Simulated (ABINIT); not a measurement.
Runs of ABINIT 10.8.3 (patched build) on MnPt. The structure is tetragonal, space group P4/mmm (No. 123). The conventional cell has a = 2.830 Å, b = 2.830 Å, c = 3.660 Å, α = 90.00°, β = 90.00°, γ = 90.00°. Pt (site symmetry 4/mmm) is surrounded by 8 Mn at 2.71 Å and 4 Pt at 2.83 Å. Around Mn (site symmetry 4/mmm) lie 8 Pt at 2.71 Å and 4 Mn at 2.83 Å. 

```tsv
potentials or basis	k mesh	cutoff (eV)	fine-grid cutoff	mesh quality	gap on the mesh (eV)	pressure (GPa)	moment (μB)
JTH PAW PBE v2.0	6 × 6 × 5	707	1306.15 eV	coarse	none	(a)	4.13
JTH PAW PBE v2.0	9 × 9 × 7	707	1306.15 eV	not flagged	none	-3.3	4.15
PseudoDojo NC SR PBEsol v0.4.1 standard	6 × 6 × 5	1306	-	coarse	none	-5.0	(b)
PseudoDojo NC SR PBEsol v0.4 stringent	6 × 6 × 5	1769	-	coarse	none	-5.6	4.11
```

Alike in all rows: task single point; level PBEsol; spin collinear, ferromagnetic start; cell as given; smearing fermi-dirac 0.05 eV.

Problem. Fill in the values left out.

Solution. (a) -4.5; (b) 4.14.

Caveats: some runs use coarse meshes; the PAW data sets were made with another functional, which shifts forces and pressure a little (some runs).

A k mesh can miss the band edges, and the runs leave out spin-orbit coupling on Pt.

A gap of «none» marks a metal or a gap under the smearing width.

The runs don't all hold the same shells in valence.

Timing: 4 timed runs behind this (PBEsol single point; inputs of 2 atoms) needed 2.8 to 9.8 min of wall time each, on one thread of Arm Neoverse N1 or Arm Neoverse V2. Launch command: `abinit run.abi > log 2>&1`. The hosts were shared with other jobs.
